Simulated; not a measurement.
# BaFeO3 (Pm-3m): settings compared

Aim: see how the results for BaFeO3 move with the level of theory and the settings. Levels: LDA, r2SCAN. Tasks: relaxation of cell and atoms.

Program: an electronic-structure code. These are calculated values, not measurements. Logs are shortened: lines on timing, memory, paths and dates and some standing lists are left out, and cuts for length are marked.

## 1. The crystal as given

It takes space group Pm-3m (No. 221, cubic). The conventional cell has a = 4.020 Å, b = 4.020 Å, c = 4.020 Å, α = 90.00°, β = 90.00°, γ = 90.00°. Ba (site symmetry m-3m) is surrounded by 12 O at 2.84 Å. Fe (site symmetry m-3m) has 6 O at 2.01 Å as nearest neighbours. Around O (site symmetry 4/mmm) lie 2 Fe at 2.01 Å.

## 2. Relaxation of cell and atoms, LDA, collinear spin, ferromagnetic start

File input.yaml:

```yaml
crystal:
  lattice:
    - [4.02, 0.0, 0.0]
    - [0.0, 4.02, 0.0]
    - [0.0, 0.0, 4.02]
  atoms:
    - { symbol: Ba, position: [0.0, 0.0, 0.0] }
    - { symbol: Fe, position: [0.5, 0.5, 0.5], spin: 3.0 }
    - { symbol: O, position: [0.5, 0.0, 0.5] }
    - { symbol: O, position: [0.0, 0.5, 0.5] }
    - { symbol: O, position: [0.5, 0.5, 0.0] }
hamiltonian:
  xc: lda
  pseudopotentials: { kind: paw }
magnetization:
  spin_polarized: true
kpoints:
  mp_grid: { grid: [7, 7, 7] }
scf:
  occupations: { method: fermi_dirac, width: 0.05 }
output:
  forces: true
  stress: true
  eigenvalues: true
relax:
  f_tol: 0.01
  max_steps: 40
  cell: { stress_tol: 0.05 }
```

Potentials or basis: built-in PAW.

On the command line:

```sh
$ dft run input.yaml --threads 2 --pin off --max-ram 5632MiB --backend cpu --events-out ev --progress --plain --runs-dir out
```

What it wrote:

```text
Warning: RAYON_NUM_THREADS=2 ignored (pool sized by the plan → 2); use --threads N
Engine: dft, x86_64-unknown-linux-gnu
Pseudopotentials: kind: paw
Pseudopotential: Ba, paw, valence charge 10, recommended cutoff 420 eV (normal), Ba.paw
Pseudopotential: Fe, paw, valence charge 16, recommended cutoff 420 eV (normal), Fe.paw
Pseudopotential: O, paw, valence charge 6, recommended cutoff 420 eV (normal), O.paw
Functional definition: SPW92
  exchange = slater_x
  correlation = pw_c
Crystal: 5 atoms, lattice volume = 64.965 Å³
Basis set: ecut = 420 eV, 1309 PW (Γ)
Bands: 29, of which v1, the nominal top of the filled ones, is band 22 counted from 1 (21 counted from 0)
Symmetry: 48 space group operations
Space group: Pm-3m (ITA 221), of the structure as read, at distance tolerance 4.0e-5 Å
Magnetic group: BNS 221.92 (UNI 1594), of the structure as read, at distance tolerance 4.0e-5 Å
k-points: 20 of 343
Non-local potential: Ba, projectors of the file, l = 0: 3, l = 1: 2, l = 2: 2, l = 3: 2
Non-local potential: Fe, projectors of the file, l = 0: 3, l = 1: 2, l = 2: 3, l = 3: 1
Non-local potential: O, projectors of the file, l = 0: 2, l = 1: 2, l = 2: 1
PAW form: soft (Blöchl's): semilocal exchange-correlation on the pseudo side does not see the compensation charge
PAW frozen core: Ba, regenerated for the run's functional, and the local potential with it (the file was generated under x = pbe(κ = 0.804, μ = 0.2195149727645171), c = pbe(β = 0.06672455060314922))
PAW frozen core: Fe, regenerated for the run's functional, and the local potential with it (the file was generated under x = pbe(κ = 0.804, μ = 0.2195149727645171), c = pbe(β = 0.06672455060314922))
PAW frozen core: O, regenerated for the run's functional, and the local potential with it (the file was generated under x = pbe(κ = 0.804, μ = 0.2195149727645171), c = pbe(β = 0.06672455060314922))
PAW one-centre angular grid: Ba, 194 points (default); XC on 64 Gauss nodes
PAW one-centre angular grid: Fe, 590 points (default); XC on 64 Gauss nodes
PAW one-centre angular grid: O, 110 points (default); XC on 64 Gauss nodes
Initial density: superposition of atomic densities (chi_scale 0.1, normalization cell, long waves kept (reshape's long-wave potential 0.00 eV rms))
Starting moments: Σ|m| = 3 μB on 1 of 5 sites
Initial wavefunctions: pseudopotential atomic-orbital guess
Functional: x = slater, c = lda
SCF iter   1: F=—  HF=-11868.675234 eV  |F-HF|=—  |Δ(HF+E_count)|=         —  Δρ=5.21e-2 (↑4.47e-2 ↓5.21e-2)  dr2=4.14e0  dr2_m=4.06e-1  M=3.476 μB ∫|m|=3.534 μB  β_m=0.30  ethr=3.10e-3  ⟨swp⟩=10.3  Hψ=6488  notcnv=0
Mixer restart at iter 1: flushing history
preconditioner: auto → Kerker (q_TF=auto, 2.557 Å⁻¹)  [metal: Δε(μ)=0.018 eV  Ē_g=10.910 eV  σ=0.050 eV  W_gap=0.09  n_scr=18 (ndim 8)  ℏωp=26.9 eV  f_vac=0.000  D(μ)=3.23/eV (n_scr^D=26)]
spin=Collinear: Kerker preconditioning applied to the charge; magnetization (m = ρ↑ − ρ↓) channel mixes plain (no charge-response kernel on spin).
SCF iter   2: F=—  HF=-11868.020371 eV  |F-HF|=—  |Δ(HF+E_count)|=   6.55e-1  Δρ=3.60e-2 (↑2.73e-2 ↓3.60e-2)  dr2=1.73e0  dr2_m=2.97e-1  M=3.601 μB ∫|m|=3.645 μB  β_m=0.55  ethr=3.10e-3  ⟨swp⟩=2.8  Hψ=2204  notcnv=0  defer=29
SCF iter   3: F=—  HF=-11867.581232 eV  |F-HF|=—  |Δ(HF+E_count)|=   4.39e-1  Δρ=1.65e-2 (↑1.65e-2 ↓1.10e-2)  dr2=3.65e-1  dr2_m=6.30e-2  M=3.808 μB ∫|m|=3.835 μB  β_m=0.62  ethr=3.10e-3  ⟨swp⟩=4.3  Hψ=2126  notcnv=0  defer=29
SCF iter   4: F=—  HF=-11867.510664 eV  |F-HF|=—  |Δ(HF+E_count)|=   7.06e-2  Δρ=5.46e-3 (↑5.46e-3 ↓3.68e-3)  dr2=8.52e-2  dr2_m=1.54e-3  M=3.841 μB ∫|m|=3.871 μB  β_m=0.60  ethr=8.30e-4  ⟨swp⟩=3.8  Hψ=2722  notcnv=0  defer=28
SCF iter   5: F=—  HF=-11867.474564 eV  |F-HF|=—  |Δ(HF+E_count)|=         —  Δρ=4.40e-3 (↑2.43e-3 ↓4.40e-3)  dr2=1.99e-2  dr2_m=3.81e-3  M=3.844 μB ∫|m|=3.873 μB  β_m=0.60  ethr=1.94e-4  ⟨swp⟩=3.3  Hψ=2346  notcnv=0  defer=28
Mixer restart at iter 5: flushing history
SCF iter   6: F=—  HF=-11867.481896 eV  |F-HF|=—  |Δ(HF+E_count)|=   7.33e-3  Δρ=3.36e-3 (↑1.79e-3 ↓3.36e-3)  dr2=1.05e-2  dr2_m=2.74e-3  M=3.840 μB ∫|m|=3.867 μB  β_m=0.55  ethr=4.53e-5  ⟨swp⟩=2.1  Hψ=1629  notcnv=0  defer=28
SCF iter   7: F=—  HF=-11867.483025 eV  |F-HF|=—  |Δ(HF+E_count)|=   1.13e-3  Δρ=1.30e-3 (↑9.48e-4 ↓1.30e-3)  dr2=1.66e-3  dr2_m=3.65e-4  M=3.835 μB ∫|m|=3.861 μB  β_m=0.73  ethr=2.38e-5  ⟨swp⟩=2.5  Hψ=2038  notcnv=0  defer=28
SCF iter   8: F=—  HF=-11867.482002 eV  |F-HF|=—  |Δ(HF+E_count)|=   1.02e-3  Δρ=1.11e-3 (↑6.62e-4 ↓1.11e-3)  dr2=1.19e-3  dr2_m=5.09e-5  M=3.833 μB ∫|m|=3.858 μB  β_m=0.74  ethr=3.78e-6  ⟨swp⟩=2.2  Hψ=2275  notcnv=0  defer=26
[... 100 lines left out ...]
SCF iter   6: F=—  HF=-11867.996068 eV  |F-HF|=—  |Δ(HF+E_count)|=   7.94e-9  Δρ=3.45e-5 (↑3.12e-5 ↓3.45e-5)  dr2=1.93e-6  dr2_m=9.10e-9  M=3.214 μB ∫|m|=3.265 μB  β_m=0.74  ethr=2.50e-9  ⟨swp⟩=2.0  Hψ=2058  notcnv=0
SCF iter   7: F=—  HF=-11867.996069 eV  |F-HF|=—  |Δ(HF+E_count)|=   9.09e-7  Δρ=8.95e-6 (↑4.77e-6 ↓8.95e-6)  dr2=9.72e-8  dr2_m=2.71e-9  M=3.215 μB ∫|m|=3.265 μB  β_m=0.74  ethr=2.50e-9  ⟨swp⟩=2.0  Hψ=2059  notcnv=0
SCF iter   8: F=-11867.996069 eV  HF=-11867.996069 eV  |F-HF|=6.48e-10  |Δ(HF+E_count)|=   9.64e-8  Δρ=6.51e-7 (↑6.51e-7 ↓5.76e-7)  dr2=6.42e-10  dr2_m=1.94e-11  M=3.215 μB ∫|m|=3.265 μB  ethr=2.21e-10  ⟨swp⟩=3.2  Hψ=4298  notcnv=0
SCF 7 converged in 8 iterations: F = -11867.996069 eV  dr2 = 6.42e-10
relax step   7: F+E_penalty+E_count = -11867.99606908 eV  Δ(F+E_penalty+E_count) = -1.676e-3 eV  max|allowed force component| = 2.339e-28 eV/Å  Δτ_max = 0.0000 Å  P = +0.023 GPa  Ω = 56.362 Å³  energy of the carried Pulay correction = +1.232e-3 eV  (8 SCF iters, dr2 threshold 5.00e-7 eV, accepted)
iter 1 solved again at ethr=1.68e-7 eV; its pass at ethr=3.10e-3 eV (dr2=7.41e-5 eV) is discarded
SCF iter   1: F=—  HF=-11867.995427 eV  |F-HF|=—  |Δ(HF+E_count)|=         —  Δρ=1.64e-5 (↑1.24e-5 ↓1.64e-5)  dr2=1.87e-7  dr2_m=1.02e-8  M=3.215 μB ∫|m|=3.265 μB  β_m=0.65  ethr=1.68e-7  ⟨swp⟩=3.9  Hψ=9174  notcnv=0
preconditioner: auto → none  [metal: Δε(μ)=0.072 eV  Ē_g=13.147 eV  σ=0.050 eV  W_gap=0.34  n_scr=6 (ndim 8)  ℏωp=29.7 eV  f_vac=0.000  D(μ)=1.52/eV (n_scr^D=6)]
SCF iter   2: F=—  HF=-11867.995423 eV  |F-HF|=—  |Δ(HF+E_count)|=   3.51e-6  Δρ=1.41e-5 (↑1.41e-5 ↓8.52e-6)  dr2=2.01e-7  dr2_m=7.58e-9  M=3.215 μB ∫|m|=3.265 μB  β_m=0.35  ethr=4.24e-10  ⟨swp⟩=2.6  Hψ=2142  notcnv=0
SCF iter   3: F=—  HF=-11867.995423 eV  |F-HF|=—  |Δ(HF+E_count)|=   6.81e-8  Δρ=4.28e-6 (↑4.28e-6 ↓3.90e-6)  dr2=6.28e-9  dr2_m=1.13e-9  M=3.215 μB ∫|m|=3.265 μB  β_m=0.53  ethr=4.24e-10  ⟨swp⟩=2.1  Hψ=1822  notcnv=0
SCF iter   4: F=—  HF=-11867.995423 eV  |F-HF|=—  |Δ(HF+E_count)|=   6.31e-8  Δρ=1.91e-6 (↑8.90e-7 ↓1.91e-6)  dr2=2.65e-9  dr2_m=3.79e-10  M=3.215 μB ∫|m|=3.265 μB  β_m=0.64  ethr=1.43e-11  ⟨swp⟩=2.0  Hψ=2055  notcnv=0
SCF iter   5: F=—  HF=-11867.995423 eV  |F-HF|=—  |Δ(HF+E_count)|=   8.70e-9  Δρ=1.63e-6 (↑1.37e-6 ↓1.63e-6)  dr2=1.18e-9  dr2_m=8.55e-10  M=3.215 μB ∫|m|=3.265 μB  β_m=0.82  ethr=6.03e-12  ⟨swp⟩=2.0  Hψ=2027  notcnv=0
SCF iter   6: F=—  HF=-11867.995423 eV  |F-HF|=—  |Δ(HF+E_count)|=   7.91e-9  Δρ=8.00e-7 (↑8.00e-7 ↓4.32e-7)  dr2=1.06e-10  dr2_m=1.74e-10  M=3.215 μB ∫|m|=3.265 μB  β_m=0.85  ethr=2.68e-12  ⟨swp⟩=2.4  Hψ=2281  notcnv=0
SCF iter   7: F=—  HF=-11867.995423 eV  |F-HF|=—  |Δ(HF+E_count)|=  2.78e-10  Δρ=3.52e-7 (↑1.82e-7 ↓3.52e-7)  dr2=1.60e-10  dr2_m=5.26e-12  M=3.215 μB ∫|m|=3.265 μB  β_m=0.82  ethr=1.00e-12  ⟨swp⟩=2.0  Hψ=1960  notcnv=0
SCF iter   8: F=—  HF=-11867.995423 eV  |F-HF|=—  |Δ(HF+E_count)|=  2.38e-10  Δρ=5.66e-8 (↑1.89e-8 ↓5.66e-8)  dr2=3.07e-12  dr2_m=2.90e-13  M=3.215 μB ∫|m|=3.265 μB  β_m=0.83  ethr=1.00e-12  ⟨swp⟩=2.0  Hψ=1959  notcnv=0
SCF iter   9: F=-11867.995423 eV  HF=-11867.995423 eV  |F-HF|=0.00e0  |Δ(HF+E_count)|=  7.28e-12  Δρ=4.96e-8 (↑1.47e-8 ↓4.96e-8)  dr2=2.23e-12  dr2_m=1.86e-13  M=3.215 μB ∫|m|=3.265 μB  ethr=1.00e-12  ⟨swp⟩=3.8  Hψ=4026  notcnv=0
SCF 8 converged in 9 iterations: F = -11867.995423 eV  dr2 = 2.23e-12
relax step   8: F+E_penalty+E_count = -11867.99542326 eV  Δ(F+E_penalty+E_count) = +6.458e-4 eV  max|allowed force component| = 1.401e-28 eV/Å  Δτ_max = 0.0000 Å  P = +0.000 GPa  Ω = 56.362 Å³  stress off target by 5.77e-5 GPa  SCF on the basis re-selected at this cell (its energy is not comparable with the rows above)  (9 SCF iters)
basis re-selected at this cell: Δ(F+E_penalty+E_count) = +6.458e-4 eV, ΔP = -0.023 GPa vs the last step (what re-selecting the basis moved, of the pressure what is left beyond the Pulay correction that the steps carried, after the strain that the cell walked since its last selection, with what the two solves' SCF thresholds leave and, on support functions, any second-order correction that the steps lacked; it is no measure of the basis error at this ecutwfc). This SCF's stress stands 5.77e-5 GPa from its target on what of the cell is left free (relax.cell.stress_tol is 5.00e-2 GPa) and its largest allowed force component is 1.40e-28 eV/Å (relax.f_tol is 1.00e-2 eV/Å): within both
SCF converged after 9 iterations
Magnetization: 3.2148 μB (23.6074 up, 20.3926 down)
Absolute magnetization: 3.2701 μB (∫|ρ↑−ρ↓|, with the PAW one-centre terms)
Spin contamination: 0.0421 ħ² per cell (⟨S²⟩ above its minimum at these occupations)
Per-site moments (μB) at R_I (Å): [(0.02333858216242639, 1.118334225419197), (2.393351733016298, 0.7907817144269191), (0.16694859864737277, 0.7907817144269191), (0.16694859864737346, 0.7907817144269191), (0.16694859864737316, 0.7907817144269191)]
Free energy (F): -11867.995423 eV
Harris-Foulkes:  -11867.995423 eV  (|F-HF|=0.00e0)
Internal energy: -11867.982554 eV  (E = F + TS)
E sigma→0 (E₀):  -11867.988988 eV
Entropy (-TS):   -0.012870 eV (-2.574 meV/atom)
Fermi energy:    12.182444 eV
--- Per-component energies (eV) ---
  E_band       = -244.440958
  E_kinetic    = 1041.365459
  E_local      = -3990.833307  (includes V_loc(G=0)·N_el)
  E_nonlocal   = 430.809618
  E_hartree    = 1641.440484
  E_xc         = -504.204557
  E_vxc        = -570.584353  (∫ρ·V_xc dr)
  E_paw        = -6799.621109  (= ΣΔE_a)
  E_vpaw       = -438.088086  (= ΣTr[D̂ρ^β])
  E_aug_tail   = 0.008826  (compensation charges beyond the density's cutoff)
  E_ewald      = -3687.922783
  E_core_change = 0.974816  (= ΣΔE_core)
  E_smearing   = -0.012870  (= −TS)
  E_closure    = 0.000000  (closes the sum)
  Σ components = -11867.995423   (vs F -11867.995423, Δ=0.00e0)
--- Forces (eV/Å), atoms counted from 1 ---
  atom   1  Ba     0.00000000     0.00000000     0.00000000
  atom   2  Fe     0.00000000     0.00000000    -0.00000000
  atom   3  O      0.00000000     0.00000000     0.00000000
  atom   4  O     -0.00000000    -0.00000000     0.00000000
  atom   5  O     -0.00000000    -0.00000000    -0.00000000
  max |Σ_I F_I| component: 1.41e-28 eV/Å
--- Stress (GPa, compression-positive) ---
        0.000058      -0.000000      -0.000000
       -0.000000       0.000058       0.000000
       -0.000000       0.000000       0.000058
  P = ⅓ Tr σ = 0.0001 GPa (0.001 kbar)
--- Band table (eV; the first three rows and the last of 40) ---
  k-point 0 ↑: bands = ["-76.7880", "-43.1658", "-43.1658", "-43.1658", "-12.7532", "-5.9647", "-4.8993", "-4.8993", "2.0000", "2.0000", "2.0000", "8.0728", "8.0728", "8.0728", "8.9376", "8.9376", "8.9376", "9.9361", "9.9361", "9.9361", "10.3231", "10.3231", "11.2342", "11.2342", "11.2342", "16.8382", "16.8382", "19.8010", "20.3626"]
  k-point 1 ↑: bands = ["-76.7880", "-43.1662", "-43.1658", "-43.1658", "-12.7090", "-6.0081", "-4.9485", "-4.8902", "2.0623", "2.0623", "2.1558", "7.4265", "7.9916", "7.9916", "8.6491", "8.6491", "8.9429", "9.7452", "10.1555", "10.1555", "10.2037", "10.3267", "11.2138", "11.2138", "11.6278", "17.2448", "17.2840", "20.2900", "20.4022"]
  k-point 2 ↑: bands = ["-76.7880", "-43.1670", "-43.1657", "-43.1657", "-12.6054", "-6.1759", "-4.9708", "-4.8696", "2.2119", "2.2119", "2.5001", "6.4050", "7.7227", "7.7227", "8.2958", "8.2958", "8.9549", "9.3666", "9.6764", "10.3070", "10.3070", "10.3299", "11.3160", "11.3160", "12.3732", "18.1815", "18.4234", "20.5005", "21.4955"]
  k-point 19 ↓: bands = ["-73.8281", "-40.3083", "-40.3083", "-40.3083", "-12.2094", "-4.9018", "-4.7640", "-4.7640", "1.1476", "1.1476", "1.3179", "5.3432", "6.9255", "6.9255", "8.9351", "9.1536", "9.1536", "11.4343", "11.4343", "11.5258", "13.6059", "13.6288", "13.6288", "16.3959", "16.3959", "19.3211", "19.3405", "19.3405", "22.2985"]
--- Relaxed structure (6 steps of the walk, 6 accepted, 2 SCFs on fresh bases) ---
  F+E_penalty+E_count = -11867.99542326 eV   max|allowed force component| = 1.401e-28 eV/Å   (the final SCF, on the basis selected at the relaxed cell)
  cell:  # Å, volume = 56.3622 Å³
    - [3.834093160857791, 7.5432256155166735e-34, 4.814824860968089e-35]
    - [7.5432256155166735e-34, 3.834093160857791, 0.0]
    - [4.814824860968089e-35, 0.0, 3.834093160857791]
  atoms:
    - { symbol: Ba, position: [-3.992392090338026e-36, 7.485735170565872e-37, 2.096005847436857e-36] }
    - { symbol: Fe, position: [0.5000000000000001, 0.5000000000000001, 0.5000000000000001] }
    - { symbol: O, position: [0.5000000000000001, -2.4952450565968412e-37, 0.5000000000000001] }
    - { symbol: O, position: [9.980980226261077e-37, 0.5000000000000001, 0.5000000000000001] }
    - { symbol: O, position: [0.5000000000000001, 0.5000000000000001, -3.992392090368125e-37] }
```

It took 15 s on 2 threads of Intel Xeon 6975P-C (Granite Rapids), shared host; peak memory 0.45 GiB.

What came out:

```
Free energy                            : -11867.9954 eV
Relaxed volume                         : 11.27 Å³/atom
Relaxed cell                           : a = 3.834 Å, b = 3.834 Å, c = 3.834 Å, α = 90.00°, β = 90.00°, γ = 90.00°
Space group after relaxing (to 0.05 Å) : Pm-3m (No. 221)
Energy gained by relaxing              : 102.5 meV/atom
Ionic steps                            : 8
Pressure after relaxing                : 0.0 GPa
Band gap on the k mesh                 : none (metal or under the smearing width)
Net moment                             : 3.21 μB per cell
Absolute moment                        : 3.27 μB per cell
Site moments                           : Ba +0.02; Fe +2.39; O +0.17 μB
```

Step by step:
```tsv
step	energy change (eV)	largest force (eV/Å)	volume (Å³)
1	0.0000	0.0000	64.96
2	-0.5082	0.0000	58.01
3	-0.5353	0.0000	56.18
4	-0.5346	0.0000	56.59
5	-0.5347	0.0000	56.58
6	-0.5116	0.0000	56.58
7	-0.5133	0.0000	56.36
8	-0.5127	0.0000	56.36
```

Final structure:
```
Ba Fe O
1.0
     3.83409    0.00000    0.00000
     0.00000    3.83409    0.00000
     0.00000    0.00000    3.83409
Ba Fe O
1 1 3
Direct
  0.00000 0.00000 0.00000
  0.50000 0.50000 0.50000
  0.50000 0.00000 0.50000
  0.00000 0.50000 0.50000
  0.50000 0.50000 0.00000
```

Caveat: the plane-wave basis is chosen anew once the cell has moved, so the energies of steps on either side of that aren't comparable; the pressure holds a Pulay correction of +0.9 GPa for the finite cutoff; a cell with one magnetic atom can't hold antiferromagnetic order, which such compounds often take; semilocal functionals often make such compounds metallic where correlation or magnetic order opens a gap, which also shifts bond lengths; the PAW data sets come from PBE, with cores solved anew for the run's functional, which leaves a small shift of forces and pressure. LDA usually gives volumes a few per cent too small.

## 3. Relaxation of cell and atoms, r2SCAN, collinear spin, ferromagnetic start

Changes to input.yaml since step 2:

```diff
@@ -12,3 +12,3 @@
 hamiltonian:
-  xc: lda
+  xc: r2scan
   pseudopotentials: { kind: paw }
```

Potentials or basis: built-in PAW.

On the command line:

```sh
$ dft run input.yaml --threads 2 --pin off --max-ram 5632MiB --backend cpu --events-out ev --progress --plain --runs-dir out
```

What it wrote:

```text
Warning: RAYON_NUM_THREADS=2 ignored (pool sized by the plan → 2); use --threads N
[... 2 set-up lines as earlier in the session ...]
Pseudopotential: Ba, paw, valence charge 10, recommended cutoff 500 eV (meta_gga), Ba.paw
Pseudopotential: Fe, paw, valence charge 16, recommended cutoff 500 eV (meta_gga), Fe.paw
Pseudopotential: O, paw, valence charge 6, recommended cutoff 500 eV (meta_gga), O.paw
Functional definition: r2SCAN
  parameter k0 = 0.174
  parameter k1 = 0.065
  parameter a1 = 4.9479
  exchange = r2scan_x(k0 = k0, k1 = k1, a1 = a1)
  correlation = r2scan_c
[... 171 lines left out ...]
  k-point 2 ↑: bands = ["-83.9004", "-48.4944", "-48.4936", "-48.4936", "-14.6079", "-8.1812", "-7.2037", "-7.1143", "0.6224", "0.6224", "0.7844", "4.9367", "5.8199", "5.8199", "6.0647", "6.8059", "6.8059", "7.5099", "8.3605", "8.4324", "9.0523", "9.0523", "9.8374", "9.8374", "10.2443", "17.4906", "17.7589", "19.6684", "20.0992"]
  k-point 19 ↓: bands = ["-78.5124", "-43.1645", "-43.1645", "-43.1645", "-14.3325", "-7.1030", "-6.9985", "-6.9985", "-0.1834", "-0.1834", "-0.0618", "4.4372", "6.1210", "6.1210", "7.9367", "8.1197", "8.1197", "10.4054", "10.4054", "10.4888", "12.8576", "12.8703", "12.8703", "15.3294", "15.3294", "18.4736", "18.5012", "18.5012", "21.4372"]
--- Relaxed structure (4 steps of the walk, 4 accepted, 1 SCFs on fresh bases) ---
  F+E_penalty+E_count = -12159.29106522 eV   max|allowed force component| = 7.647e-29 eV/Å   (the final SCF, on the basis selected at the relaxed cell)
  cell:  # Å, volume = 61.0913 Å³
    - [3.9384602826573007, 0.0, 2.567906592516314e-34]
    - [0.0, 3.9384602826573007, -1.283953296258157e-34]
    - [2.567906592516314e-34, -1.283953296258157e-34, 3.9384602826573007]
  atoms:
    - { symbol: Ba, position: [-1.0430124336055639e-35, 5.564396475953838e-36, -5.739063630006905e-37] }
    - { symbol: Fe, position: [0.49999999999999994, 0.49999999999999994, 0.49999999999999994] }
    - { symbol: O, position: [0.49999999999999994, -1.4222896821954903e-36, 0.49999999999999994] }
    - { symbol: O, position: [1.796576440659168e-36, 0.49999999999999994, 0.49999999999999994] }
    - { symbol: O, position: [0.49999999999999994, 0.49999999999999994, 2.994294067798886e-37] }
```

Wall time 21 s (2 threads of Intel Xeon 6975P-C (Granite Rapids), shared host); peak memory 0.6 GiB.

Results:

- Free energy: -12159.2911 eV
- Relaxed volume: 12.22 Å³/atom
- Relaxed cell: a = 3.938 Å, b = 3.938 Å, c = 3.938 Å, α = 90.00°, β = 90.00°, γ = 90.00°
- Space group after relaxing (to 0.05 Å): Pm-3m (No. 221)
- Energy gained by relaxing: 21.9 meV/atom
- Ionic steps: 5
- Pressure after relaxing: 0.0 GPa
- Band gap on the k mesh: none (metal or under the smearing width)
- Net moment: 3.99 μB per cell
- Absolute moment: 4.14 μB per cell
- Site moments: Ba +0.01; Fe +3.29; O +0.14 μB

Step by step:
```
step  energy change (eV)  largest force (eV/Å)  volume (Å³)
   1              0.0000                0.0000        64.96
   2             -0.1107                0.0000        61.47
   3             -0.1121                0.0000        61.05
   4             -0.1121                0.0000        61.09
   5             -0.1094                0.0000        61.09
```

Final structure:
```xyz
5
Lattice="3.9385 0.0000 0.0000 0.0000 3.9385 0.0000 0.0000 0.0000 3.9385" Properties=species:S:1:pos:R:3 pbc="T T T"
Ba    0.0000    0.0000    0.0000
Fe    1.9692    1.9692    1.9692
O     1.9692    0.0000    1.9692
O     0.0000    1.9692    1.9692
O     1.9692    1.9692    0.0000
```

Caveat: the magnetic or orbital state may not be the lowest; the plane-wave basis is chosen anew once the cell has moved, so the energies of steps on either side of that aren't comparable; a cell with one magnetic atom can't hold antiferromagnetic order, which such compounds often take; semilocal functionals often make such compounds metallic where correlation or magnetic order opens a gap, which also shifts bond lengths; the PAW data sets come from PBE, with cores solved anew for the run's functional, which leaves a small shift of forces and pressure. With open d or f shells a metallic result of r2SCAN can be an artefact of self-interaction; +U or a hybrid may open a gap.
